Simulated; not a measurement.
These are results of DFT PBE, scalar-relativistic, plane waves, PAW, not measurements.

Settings: cutoff 420 eV, Γ-centred mesh 8×8×8 on the computed 4-atom cell, Gaussian smearing of 0.10 eV; no spin polarisation.

```
Y Mg
1.0
    -0.06791    4.06941    4.06330
     3.84143   -0.01932    4.01471
     3.84249    4.02188   -0.02038
Y Mg
3 1
Direct
  0.50933 0.50435 0.49868
  0.24951 0.24775 0.24155
  0.77013 0.75296 0.74041
  0.97104 0.99494 0.01937
```

Problem. Is this geometry at equilibrium? Which atom feels the largest force?

Solution. It isn't. Atom 4 (Mg) feels (-0.15, 0.07, 0.38) eV/Å, 0.412 eV/Å in size.

Problem. Give all forces and the stress.

Solution.
| atom | Fx | Fy | Fz |
| --- | --- | --- | --- |
| Y1 | -0.136 | -0.091 | -0.030 |
| Y2 | 0.209 | 0.044 | -0.091 |
| Y3 | 0.079 | -0.019 | -0.256 |
| Mg4 | -0.151 | 0.066 | 0.377 |
Stress (GPa, compression positive):
```
-1.98  0.42  0.35
 0.42 -1.76 -0.05
 0.35 -0.05 -1.81
```

Cost: the PBE single point behind this (4 atoms in its input) took 71 s (wall time) on one thread (processor not recorded). The program was a development build.
